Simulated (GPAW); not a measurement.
Input of a GPAW 26.7.0 run:

File run.py:

```python
from ase import Atoms
from ase.filters import FrechetCellFilter
from ase.io import write
from ase.optimize import BFGS
from ase.units import GPa
from gpaw import GPAW, PW, setup_paths

setup_paths.insert(0, '.')

atoms = Atoms(['Cu', 'Cl', 'Cl'],
              cell=[[4.520648, 0.0, 0.0],
                    [0.0, 4.520648, 0.0],
                    [0.0, 0.0, 4.317712]],
              scaled_positions=[[0.0, 0.0, 0.0],
                                [0.0, 0.5, 0.0],
                                [0.5, 0.0, 0.0]],
              pbc=True)

calc = GPAW(mode=PW(600),
            xc='PBEsol',
            kpts={'size': (5, 5, 5), 'gamma': True},
            occupations={'name': 'fermi-dirac', 'width': 0.05},
            nbands=25,
            convergence={'density': 1e-05, 'forces': 0.0001},
            maxiter=150,
            txt='gpaw.txt')
atoms.calc = calc
opt = BFGS(FrechetCellFilter(atoms, scalar_pressure=30 * GPa), trajectory='relax.traj', logfile='-')
done = opt.run(fmax=0.02, steps=60)
calc.write('gs.gpw')
write('result.traj', atoms)
print('Converged:', done)
print('Cell:', atoms.cell.cellpar().round(4))
print('Volume:', round(atoms.get_volume(), 4))
print(atoms.get_scaled_positions().round(5))
```

Potentials or basis: PAW data sets generated in the run's folder for this functional, pw.

Command:

```console
$ gpaw-setup -f PBEsol Cl Cu
$ OMP_NUM_THREADS=1 python run.py
```

Task: What does it give for the space group after relaxing (to 0.05 Å)?

Result: P4/mmm (No. 123).

Task: What does it give for the relaxed volume?

Result: 15.17 Å³/atom.

Task: What does it give for the band gap on the k mesh?

Result: None (metal or under the smearing width).

Task: Estimate the relaxed cell.

Result: a = 4.322 Å, b = 4.322 Å, c = 2.436 Å, α = 90.00°, β = 90.00°, γ = 90.00°.

Final structure:
```
CELL_PARAMETERS angstrom
4.32161 0.00000 0.00000
0.00000 4.32161 0.00000
0.00000 0.00000 2.43614
ATOMIC_POSITIONS crystal
Cu 0.00000 0.00000 0.00000
Cl 0.00000 0.50000 0.00000
Cl 0.50000 0.00000 0.00000
```

Caveat: with this Cu data set, volumes or pressures lay over 1.5 % or 2 GPa off other programs in two to four cells of ten; the real-space grid changes only in steps as the cell moves; the volume moved by over 15 % at a fixed basis, so the end points are rough; this functional lacks dispersion, which binds the layers, so the pressure and a relaxed spacing across them are unreliable; an odd number of electrons without spin polarisation forces a metal; a magnetic or distorted state may lie lower; the run has no spin polarisation; semilocal functionals often make such compounds metallic where correlation or magnetic order opens a gap, which also shifts bond lengths. With open d or f shells a metallic result of PBEsol can be an artefact of self-interaction; +U or a hybrid may open a gap.

Timing: the PBEsol cell relaxation behind this (3 atoms in its input) took 3 min of wall time on one thread of Arm Neoverse V2. The host was shared, so the time is rough.
